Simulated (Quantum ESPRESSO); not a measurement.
Crystal: Nb2N.

```xyz
3
Lattice="3.1574 0.0000 0.0000 -1.5787 2.7344 0.0000 0.0000 0.0000 4.8567" Properties=species:S:1:pos:R:3 pbc="T T T"
Nb    0.0000    1.8229    3.6308
Nb    1.5787    0.9115    1.2259
N     0.0000    0.0000    2.4283
```

The cell comes from a database or a generator and needn't be the stable form of this composition.

| Property | Result |
| --- | --- |
| Program | Quantum ESPRESSO 7.5 |
| Task | single point |
| Functional | PBE |
| Potentials or basis | SSSP 1.3 efficiency PBE |
| Cutoff | 816 eV |
| Density cutoff | 6531 eV |
| k mesh | 10 × 10 × 6 |
| Occupations | fermi-dirac, width 0.05 eV |
| Spin | no spin polarisation |

On this cell: pressure -3.5 GPa; largest force 0.220 eV/Å; band gap on the k mesh none (metal or under the smearing width).

The same run follows on a disturbed copy (atoms moved at random, drawn with an rms of 0.05 Å):

```
Nb N
1.0
     3.15742    0.00000    0.00000
    -1.57871    2.73441    0.00000
     0.00000    0.00000    4.85669
Nb N
2 1
Direct
  0.34167 0.66786 0.74432
  0.67645 0.33404 0.25912
  0.00906 0.00985 0.49888
```

Problem. What changes?

Solution. The energy (extrapolated to zero smearing) moves by +3.2 meV/atom; pressure -1.9 GPa; largest force 0.512 eV/Å; band gap on the k mesh none (metal or under the smearing width).

Forces in eV/Å, atoms in the order of the input:
```
Nb  -0.067  0.154  0.290
Nb  -0.119  0.164 -0.470
N    0.186 -0.318  0.180
```

Stress tensor (GPa, compression positive):
```
-1.74 -0.06  0.21
-0.06 -1.78 -0.05
 0.21 -0.05 -2.05
```

Time and hardware: of two timed runs behind this (PBE single point; inputs of 3 atoms), the shorter took 75 s of wall time and the longer 4.9 min, on one thread of Arm Neoverse V1. Launch command of the longer: `OMP_NUM_THREADS=1 pw.x -in pw.in > pw.out`. The hosts were shared, so the times are rough.
